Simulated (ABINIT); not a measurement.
SnS2 (Berndtite-2T):

```
Sn S
1.0
     3.63900    0.00000    0.00000
    -1.81950    3.15147    0.00000
     0.00000    0.00000    5.86800
Sn S
1 2
Direct
  0.00000 0.00000 0.00000
  0.66667 0.33333 0.75000
  0.33333 0.66667 0.25000
```

Program: ABINIT 10.8.3 (patched build). Alike in all runs: no spin polarisation; cell as given; cutoff (eV) 544; smearing fermi-dirac 0.05 eV. Hardware: 1 thread of AMD EPYC 9R14 (Zen 4), with other jobs on the host.

Question: Order these runs on this cell by their wall time, lowest first.
A. task single point; level PBEsol; potentials or basis JTH PAW PBE v2.0; k mesh 6 × 6 × 4
B. task band structure; level LDA-VWN; potentials or basis JTH PAW LDA v2.0; k mesh 8 × 8 × 5
C. task single point; level LDA; potentials or basis JTH PAW LDA v2.0; k mesh 5 × 5 × 3

Answer: C (9.3 s), A (23 s), B (63 s).

Runs at the PBE level aren't shown here.
